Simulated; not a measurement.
LaNiC2:

```xyz
4
Lattice="3.9968 0.0000 0.0000 0.0000 2.2694 3.0597 0.0000 -2.2694 3.0597" Properties=species:S:1:pos:R:3 pbc="T T T"
La    0.0000    0.0000    0.0033
Ni    1.9984    0.0000    3.7425
C     1.9984   -0.6792    1.8447
C     1.9984    0.6792    1.8447
```

The cell is a database's computed one.

| Item | Value |
| --- | --- |
| Program | unnamed code |
| Task | relaxation of cell and atoms |
| Functional | PBE |
| Dispersion | D3(BJ) |
| Potentials or basis | built-in PAW |
| Cutoff | 420 eV (not typed: the program's choice for these potentials) |
| k mesh | 7 × 7 × 7 |
| Occupations | fermi-dirac, width 0.05 eV |
| Spin | collinear spin, ferromagnetic start |
| Starting moments | [0.0, 1.0, 0.0, 0.0] μB |

At the start: volume 13.88 Å³/atom.

Question: Where does the relaxation end?

Answer: It ends after 6 steps and the volume is 13.64 Å³/atom (-1.7 %); space group Amm2 (No. 38, to 0.05 Å); moment 0.00 μB per cell.

Step by step:
```tsv
step	energy change (eV)	largest force (eV/Å)	volume (Å³)
1	0.0000	0.1192	55.51
2	-0.0091	0.0780	54.67
3	-0.0096	0.0358	54.57
4	-0.0097	0.0167	54.53
5	-0.0097	0.0015	54.54
6	-0.0086	0.0018	54.54
```

Final structure:
```xyz
4
Lattice="3.9448 0.0000 0.0000 0.0000 2.2716 3.0433 0.0000 -2.2716 3.0433" Properties=species:S:1:pos:R:3 pbc="T T T"
La    0.0000    0.0000    0.0007
Ni    1.9724    0.0000    3.7230
C     1.9724   -0.6813    1.8357
C     1.9724    0.6813    1.8357
```

Caveat: the plane-wave basis is chosen anew once the cell has moved, so the energies of steps on either side of that aren't comparable; the starting moments weren't kept.

Timing: the PBE+D3(BJ) cell relaxation behind this (4 atoms in its input) took 99 s of wall time on 2 threads of Arm Neoverse V1, with a peak memory of 0.5 GiB. Launch command: `dft run input.yaml --threads 2 --pin off --max-ram 5120MiB --backend cpu --events-out ev --progress --plain --runs-dir out`. The host was shared, and the program was a development build.
